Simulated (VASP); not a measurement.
# Si (P6_3/mmc) in VASP: a series of runs

One crystal, Si, is run at these levels: PBE; tasks: relaxation of cell and atoms, relaxation of shape and atoms at fixed volume.

Everything below comes from runs of VASP 6.6.1. Logs are shortened: lines on timing, memory, paths and dates and some standing lists are left out, and cuts for length are marked.

### 1 Starting point

The structure is hexagonal, space group P6_3/mmc (No. 194). The conventional cell has a = 2.666 Å, b = 2.666 Å, c = 4.506 Å, α = 90.00°, β = 90.00°, γ = 120.00°. Si (site symmetry -6m2) is surrounded by 12 Si at 2.67 to 2.73 Å.

This isn't the form of Si at room conditions, which is diamond.

### 2 Relaxation of cell and atoms, PBE

Contents of INCAR:

```
PREC     = Accurate       # precision mode
ENCUT    = 300            # plane-wave cutoff, eV
EDIFF    = 1E-6           # SCF threshold, eV
ISMEAR   = 1              # smearing method
SIGMA    = 0.1            # smearing width, eV
LREAL    = False          # projectors in reciprocal space
LASPH    = True           # aspherical terms in the spheres
NELM     = 80             # most SCF steps
ALGO     = Normal         # electronic algorithm
ISIF     = 3              # what is computed and relaxed
LWAVE    = False          # write WAVECAR
LCHARG   = False          # write CHGCAR
GGA      = PE             # functional
IBRION   = 2              # ionic algorithm
NSW      = 90             # ionic steps
EDIFFG   = -0.01          # ionic threshold
```

Contents of KPOINTS:

```
regular mesh
0
Gamma
  9 9 4
```

Contents of POSCAR:

```
Si
1.0
    2.6655775094      0.0000000000      0.0000000000
   -1.3327887547      2.3084578389      0.0000000000
    0.0000000000      0.0000000000      4.5062692700
Si
2
Direct
    0.3333333300      0.6666666700      0.2500000000
    0.6666666700      0.3333333300      0.7500000000
```

Potentials or basis: VASP PAW PBE potentials, release 64 (Si).

Run with:

```sh
cat potpaw_PBE.64/Si/POTCAR > POTCAR
mpirun -np 1 vasp_std > vasp.out
```

OUTCAR:

```text
PREC = Accurate
   ENCUT = 300
   EDIFF = 1E-6
   ISMEAR = 1
   LREAL = False
   LASPH = True
   NELM = 80
   ISIF = 3
   GGA = PE
   IBRION = 2
   NSW = 90
   EDIFFG = -0.01

 ion  position               nearest neighbor table
   1  0.333  0.667  0.250-   2 2.73   2 2.73   2 2.73   2 2.73   2 2.73   2 2.73
   2  0.667  0.333  0.750-   1 2.73   1 2.73   1 2.73   1 2.73   1 2.73   1 2.73

  LATTYP: Found a hexagonal cell.
 ALAT       =     2.6655775094
 C/A-ratio  =     1.6905414508

  Lattice vectors:

 A1 = (   2.6655775094,   0.0000000000,   0.0000000000)
 A2 = (  -1.3327887547,   2.3084578389,   0.0000000000)
 A3 = (   0.0000000000,   0.0000000000,   4.5062692700)

Analysis of symmetry for initial positions (statically):
=====================================================================
 Subroutine PRICEL returns:
 Original cell was already a primitive cell.

 Routine SETGRP: Setting up the symmetry group for a
 hexagonal supercell.

 Subroutine GETGRP returns: Found 24 space group operations
 (whereof 12 operations were pure point group operations)
 out of a pool of 24 trial point group operations.

The static configuration has the point symmetry D_3d.
 The point group associated with its full space group is D_6h.

Analysis of symmetry for dynamics (positions and initial velocities):
=====================================================================
 Subroutine PRICEL returns:
 Original cell was already a primitive cell.

 Routine SETGRP: Setting up the symmetry group for a
 hexagonal supercell.

 Subroutine GETGRP returns: Found 24 space group operations
 (whereof 12 operations were pure point group operations)
 out of a pool of 24 trial point group operations.

The dynamic configuration has the point symmetry D_3d.
 The point group associated with its full space group is D_6h.

 Subroutine INISYM returns: Found 24 space group operations
 (whereof 12 operations are pure point group operations),
 and found     1 'primitive' translations

----------------------------------------------------------------------------------------

                                     Primitive cell

  volume of cell :      27.7288

  direct lattice vectors                    reciprocal lattice vectors
     2.665577509  0.000000000  0.000000000     0.375153225  0.216594816  0.000000000
    -1.332788755  2.308457839  0.000000000     0.000000000  0.433189631  0.000000000
     0.000000000  0.000000000  4.506269270     0.000000000  0.000000000  0.221913059

  length of vectors
     2.665577509  2.665577509  4.506269270     0.433189631  0.433189631  0.221913059

  position of ions in fractional coordinates (direct lattice)
     0.333333330  0.666666670  0.250000000
     0.666666670  0.333333330  0.750000000

  ion indices of the primitive-cell ions
   primitive index   ion index
                 1           1
                 2           2

----------------------------------------------------------------------------------------

 KPOINTS: regular mesh

Automatic generation of k-mesh.
 Grid dimensions read from file:
 generate k-points for:    9    9    4

 Generating k-lattice:

  Cartesian coordinates                     Fractional coordinates (reciprocal lattice)
     0.041683692  0.024066091  0.000000000     0.111111111  0.000000000  0.000000000
     0.000000000  0.048132181  0.000000000     0.000000000  0.111111111  0.000000000
     0.000000000  0.000000000  0.055478265     0.000000000  0.000000000  0.250000000

  Length of vectors
     0.048132181  0.048132181  0.055478265

  Shift w.r.t. Gamma in fractional coordinates (k-lattice)
     0.000000000  0.000000000  0.000000000

 Subroutine IBZKPT returns following result:
 ===========================================

 Found     36 irreducible k-points:

 Following reciprocal coordinates:
            Coordinates               Weight
  0.000000  0.000000  0.000000      1.000000
  0.111111  0.000000  0.000000      6.000000
  0.222222  0.000000  0.000000      6.000000
  0.333333  0.000000  0.000000      6.000000
  0.444444  0.000000  0.000000      6.000000
  0.111111  0.111111  0.000000      6.000000
[... 16 lines left out ...]
  0.333333  0.222222  0.250000     24.000000
  0.333333  0.333333  0.250000      4.000000
 [... further k-points ...]
   k-points           NKPTS =     36   k-points in BZ     NKDIM =     36   number of bands    NBANDS=      8
   number of dos      NEDOS =    301   number of ions     NIONS =      2
   total plane-waves  NPLWV =   7168
   dimension x,y,z NGX =    16 NGY =   16 NGZ =   28
   dimension x,y,z NGXF=    32 NGYF=   32 NGZF=   56
   ions per type =               2
   NGX,Y,Z   is equivalent  to a cutoff of   9.98,  9.98, 10.33 a.u.
   NGXF,Y,Z  is equivalent  to a cutoff of  19.96, 19.96, 20.66 a.u.
 SYSTEM =  unknown system
   PREC   = accura    normal or accurate (medium, high low for compatibility)
   ISTART =      0    job   : 0-new  1-cont  2-samecut
   ICHARG =      2    charge: 1-file 2-atom 10-const
   ISPIN  =      1    spin polarized calculation?
   LNONCOLLINEAR =      F non collinear calculations
   LSORBIT =      F    spin-orbit coupling
   LASPH  =      T    aspherical Exc in radial PAW
   ENCUT  =  300.0 eV  22.05 Ry    4.70 a.u.   3.76  3.76  6.36*2*pi/ulx,y,z
   NELM   =     80;   NELMIN=  2; NELMDL= -5     # of ELM steps
   EDIFF  = 0.1E-05   stopping-criterion for ELM
   LREAL  =      F    real-space projection
   EDIFFG = -.1E-01   stopping-criterion for IOM
   NSW    =     90    number of steps for IOM
   IBRION =      2    ionic relax: 0-MD 1-quasi-New 2-CG
   NFREE  =      1    steps in history (QN), initial steepest desc. (CG)
   ISIF   =      3    stress and relaxation
   ISYM   =      2    0-nonsym 1-usesym 2-fastsym
   POTIM  = 0.5000    time-step for ionic-motion
   TEBEG  =    0.0;   TEEND  =   0.0 temperature during run
   PSTRESS=    0.0 pullay stress
   NELECT =       8.0000    total number of electrons
   NUPDOWN=      -1.0000    fix difference up-down
   EMIN   =  10.00;   EMAX   =-10.00  energy-range for DOS
   EFERMI =   0.00;   METHOD = LEGACY
   ISMEAR =     1;   SIGMA  =   0.10  broadening in eV -4-tet -1-fermi 0-gaus
   EFERMI_NEDOS =   21; number of points for ismear=-14 and -15
   IALGO  =     38    algorithm
   IMIX   =      4    mixing-type and parameters
     AMIX     =   0.40;   BMIX     =  1.00
     AMIX_MAG =   1.60;   BMIX_MAG =  1.00
  volume/ion in A,a.u.               =      13.86        93.56
  Fermi-wavevector in a.u.,A,eV,Ry     =   1.081753  2.044216 15.921389  1.170189
  Thomas-Fermi vector in A             =   2.217777
   LORBIT       =      0    0 simple, 1 ext, 2 COOP (PROOUT), +10 PAW based schemes
   GGA     = PE    functional components
   LHFCALC =     F    Hartree Fock is set to
   AEXX    =    0.0000 exact exchange contribution
   IVDW    =     0    specifies the selected vdW correction
   LEPSILON=     F    determine dielectric tensor
   LRPA    =     F    only Hartree local field effects (RPA)
 conjugate gradient relaxation of ions
 non-spin polarized calculation
 Methfessel and Paxton  Order N= 1 SIGMA  =   0.10
  energy-cutoff  :      300.00
  volume of cell :       27.73
 maximum number of plane-waves:       337
 NGX is ok and might be reduce to    16
   NGX =  7   NGY =  7   NGZ = 13

--------------------------------------- Ionic step        1  -------------------------------------------

 number of electron       7.9999998 magnetization

 Free energy of the ion-electron system (eV)
  ---------------------------------------------------
  ext. energy  EPLUGINS =         0.00000000
  ---------------------------------------------------
  free energy    TOTEN  =        -9.89890175 eV

  energy without entropy =       -9.89916521  energy(sigma->0) =       -9.89898957

------------------------ aborting loop because EDIFF is reached ----------------------------------------

  FORCE on cell =-STRESS in cart. coord.  units (eV):
  Direction    XX          YY          ZZ          XY          YZ          ZX
  --------------------------------------------------------------------------------------
  -------------------------------------------------------------------------------------
  Total        0.9795814      0.9795814     -0.4952743      0.0000000     -0.0000000      0.0000000
  in kB       56.6005571     56.6005571    -28.6171219      0.0000000     -0.0000000      0.0000000
  external PRESSURE =      28.1946641 kB  Pullay stress =       0.0000000 kB
[... 129 lines left out ...]
  energy  without entropy=       -9.9129201741  energy(sigma->0) =       -9.91295762

--------------------------------------- Ionic step        5  -------------------------------------------

 number of electron       7.9999999 magnetization

 Free energy of the ion-electron system (eV)
  ---------------------------------------------------
  ext. energy  EPLUGINS =         0.00000000
  ---------------------------------------------------
  free energy    TOTEN  =        -9.91305797 eV

  energy without entropy =       -9.91294895  energy(sigma->0) =       -9.91302163

 E-fermi :  10.6121     XC(G=0): -11.2602

 val. band max:       10.5682286834   @ k =   0.4444   0.1111   0.0000
 cond. band min:      10.8083156118   @ k =   0.3333   0.3333   0.0000
 fundamental gap:      0.2400869284
 Fermi energy:        10.6120815091

 k-point     1 :       0.0000    0.0000    0.0000
  band No.  band energies     occupation
      1      -4.2241      2.00000
      2       2.4545      2.00000
      3       3.2453      2.00000
      4      18.9412      0.00000
      5      18.9412      0.00000
      6      20.3450      0.00000
      7      20.3450      0.00000
      8      21.3903      0.00000
[... 243 lines left out ...]
 k-point    24 :       0.3333    0.3333    0.2500
  band No.  band energies     occupation
      1       4.5730      2.00000
      2       4.5730      2.00000
      3       5.5129      2.00000
      4       8.0192      2.00000
      5       8.0192      2.00000
      6       8.7516      2.00000
      7      14.5566      0.00000
      8      14.5566      0.00000

 [... further k-points ...]
[... 5 lines left out ...]
  --------------------------------------------------------------------------------------
  -------------------------------------------------------------------------------------
  Total        0.0007519      0.0007519     -0.0022892      0.0000000      0.0000000     -0.0000000
  in kB        0.0422928      0.0422928     -0.1287590      0.0000000      0.0000000     -0.0000000
  external PRESSURE =      -0.0147245 kB  Pullay stress =       0.0000000 kB
[... 17 lines left out ...]
  FREE ENERGIE OF THE ION-ELECTRON SYSTEM (eV)
  ---------------------------------------------------
  free  energy   TOTEN  =        -9.9130579660 eV

  energy  without entropy=       -9.9129489488  energy(sigma->0) =       -9.91302163

 reached required accuracy - stopping structural energy minimisation
```

Run time: 7.6 s. Hardware: 1 thread of Intel Xeon Platinum 8259CL at 2.50GHz (Skylake/Cascade Lake), shared host; peak memory 0.11 GiB.

What came out:

| Quantity | Value |
| --- | --- |
| Free energy | -9.9131 eV |
| Relaxed volume | 14.24 Å³/atom |
| Relaxed cell | a = 2.704 Å, b = 2.704 Å, c = 4.499 Å, α = 90.00°, β = 90.00°, γ = 120.00° |
| Space group after relaxing (to 0.05 Å) | P6_3/mmc (No. 194) |
| Energy gained by relaxing | 7.1 meV/atom |
| Ionic steps | 5 |
| Pressure after relaxing | 0.0 GPa |
| Band gap on the k mesh | none (metal or under the smearing width) |

The path:
| step | energy change (eV) | largest force (eV/Å) | pressure (GPa) | volume (Å³) |
| --- | --- | --- | --- | --- |
| 1 | 0.0000 | 0.0000 | 2.82 | 27.73 |
| 2 | -0.0027 | 0.0000 | -0.72 | 28.71 |
| 3 | -0.0133 | 0.0000 | 0.87 | 28.24 |
| 4 | -0.0141 | 0.0000 | -0.25 | 28.56 |
| 5 | -0.0142 | 0.0000 | 0.00 | 28.48 |

Final structure:
```
CELL_PARAMETERS angstrom
2.70382 0.00000 0.00000
-1.35191 2.34158 0.00000
0.00000 0.00000 4.49914
ATOMIC_POSITIONS crystal
Si 0.33333 0.66667 0.25000
Si 0.66667 0.33333 0.75000
```

Levels at points of the mesh, in eV from the Fermi level:
| k point | band 1 | band 2 | band 3 | band 4 | band 5 | band 6 | band 7 | band 8 |
| --- | --- | --- | --- | --- | --- | --- | --- | --- |
| (0.00, 0.00, 0.00) | -14.84 | -8.16 | -7.37 | 8.33 | 8.33 | 9.73 | 9.73 | 10.78 |
| (0.00, 0.00, 0.50) | -13.05 | -13.05 | 0.72 | 0.72 | 9.69 | 9.69 | 9.69 | 9.69 |

Caveat: the cutoff is under 1.25 times the usual one of these potentials, so pressure, stress and relaxed cells hold a basis-set (Pulay) error.

### 3 Relaxation of cell and atoms, PBE

This run uses another cell than the first one, of 14.24 Å³/atom, 1.027 times its volume.

INCAR: that of step 2 with these lines changed.

```diff
@@ -2,3 +2,3 @@
 ENCUT    = 300            # plane-wave cutoff, eV
-EDIFF    = 1E-6           # SCF threshold, eV
+EDIFF    = 1E-7           # SCF threshold, eV
 ISMEAR   = 1              # smearing method
@@ -15,2 +15,2 @@
 NSW      = 90             # ionic steps
-EDIFFG   = -0.01          # ionic threshold
+EDIFFG   = -0.005         # ionic threshold
```

KPOINTS is that of step 2.

Contents of POSCAR:

```
Si                                      
1.0
    2.7038208122      0.0000000000      0.0000000000
   -1.3519104061      2.3415775106     -0.0000000000
    0.0000000000     -0.0000000000      4.4991420472
  Si            
     2
Direct
     0.3333333300000021    0.6666666699999979    0.2500000000000000
     0.6666666699999979    0.3333333300000021    0.7500000000000000
```

Potentials or basis: VASP PAW PBE potentials, release 64 (Si).

Run with:

```sh
cat potpaw_PBE.64/Si/POTCAR > POTCAR
mpirun -np 1 vasp_std > vasp.out
```

OUTCAR:

```text
PREC = Accurate
   ENCUT = 300
   EDIFF = 1E-7
   ISMEAR = 1
   LREAL = False
   LASPH = True
   NELM = 80
   ISIF = 3
   GGA = PE
   IBRION = 2
   NSW = 90
   EDIFFG = -0.005

 ion  position               nearest neighbor table
   1  0.333  0.667  0.250-   2 2.74   2 2.74   2 2.74   2 2.74   2 2.74   2 2.74
   2  0.667  0.333  0.750-   1 2.74   1 2.74   1 2.74   1 2.74   1 2.74   1 2.74

  LATTYP: Found a hexagonal cell.
 ALAT       =     2.7038208122
 C/A-ratio  =     1.6639941622
[... 450 lines left out ...]
      3       5.5119      2.00000
      4       8.0190      2.00000
      5       8.0190      2.00000
      6       8.7512      2.00000
      7      14.5560      0.00000
      8      14.5560      0.00000

 [... further k-points ...]
[... 5 lines left out ...]
  --------------------------------------------------------------------------------------
  -------------------------------------------------------------------------------------
  Total        0.0062984      0.0062984     -0.0026904     -0.0000000     -0.0000000      0.0000000
  in kB        0.3542607      0.3542607     -0.1513276     -0.0000000     -0.0000000      0.0000000
  external PRESSURE =       0.1857313 kB  Pullay stress =       0.0000000 kB

 VOLUME and BASIS-vectors are now :
 -----------------------------------------------------------------------------
  energy-cutoff  :      300.00
  volume of cell :       28.48
      direct lattice vectors                 reciprocal lattice vectors
     2.703820812  0.000000000  0.000000000     0.369846994  0.213531262  0.000000000
    -1.351910406  2.341577511  0.000000000     0.000000000  0.427062523  0.000000000
     0.000000000  0.000000000  4.499142047     0.000000000  0.000000000  0.222264598

 POSITION                                       TOTAL-FORCE (eV/Angst)
 -----------------------------------------------------------------------------------
     -0.00000      1.56105      1.12479        -0.000000      0.000000      0.000000
      1.35191      0.78053      3.37436         0.000000      0.000000      0.000000
 -----------------------------------------------------------------------------------
    total drift:                               -0.000000      0.000000     -0.000000

  FREE ENERGIE OF THE ION-ELECTRON SYSTEM (eV)
  ---------------------------------------------------
  free  energy   TOTEN  =        -9.9156983381 eV

  energy  without entropy=       -9.9155835356  energy(sigma->0) =       -9.91566007

 reached required accuracy - stopping structural energy minimisation
```

OSZICAR:

```text
N       E                     dE             d eps       ncg     rms          rms(c)
DAV:   1    -0.174604455957E+01   -0.17460E+01   -0.25399E+03   608   0.538E+02
DAV:   2    -0.990311645792E+01   -0.81571E+01   -0.77865E+01   904   0.552E+01
DAV:   3    -0.995695828138E+01   -0.53842E-01   -0.53819E-01   736   0.558E+00
DAV:   4    -0.995716980213E+01   -0.21152E-03   -0.21005E-03   848   0.256E-01
DAV:   5    -0.995717036130E+01   -0.55917E-06   -0.55959E-06   752   0.561E-03    0.401E+00
DAV:   6    -0.993077842824E+01    0.26392E-01   -0.83932E-03   704   0.569E-01    0.222E+00
DAV:   7    -0.991581704595E+01    0.14961E-01   -0.15799E-02   728   0.774E-01    0.154E-01
DAV:   8    -0.991569856310E+01    0.11848E-03   -0.12697E-04   816   0.958E-02    0.179E-02
DAV:   9    -0.991569945217E+01   -0.88907E-06   -0.16020E-06   760   0.995E-03    0.218E-03
DAV:  10    -0.991569837101E+01    0.10812E-05   -0.52506E-08   608   0.162E-03    0.158E-03
DAV:  11    -0.991569833807E+01    0.32939E-07   -0.29231E-09   384   0.450E-04
   1 F= -.99156983E+01 E0= -.99156601E+01  d E =-.991570E+01
```

It took 3.5 s on 1 thread of Intel Xeon Platinum 8259CL at 2.50GHz (Skylake/Cascade Lake), shared host; peak memory 0.11 GiB.

Results:

| Property | Result |
| --- | --- |
| Free energy | -9.9157 eV |
| Pressure after relaxing | 0.0 GPa |
| Band gap on the k mesh | none (metal or under the smearing width) |

Final structure:
```cif
data_structure
_symmetry_space_group_name_H-M 'P 1'
_symmetry_Int_Tables_number 1
_cell_length_a 2.7038
_cell_length_b 2.7038
_cell_length_c 4.4991
_cell_angle_alpha 90.000
_cell_angle_beta 90.000
_cell_angle_gamma 120.000
_cell_volume 28.48
loop_
_atom_site_label
_atom_site_type_symbol
_atom_site_fract_x
_atom_site_fract_y
_atom_site_fract_z
_atom_site_occupancy
Si1 Si 0.33333 0.66667 0.25000 1
Si2 Si 0.66667 0.33333 0.75000 1
```

Caveat: the cutoff is under 1.25 times the usual one of these potentials, so pressure, stress and relaxed cells hold a basis-set (Pulay) error; the relaxation stopped at its first step, so nothing moved.

(Part 1 of 2 ends here.)
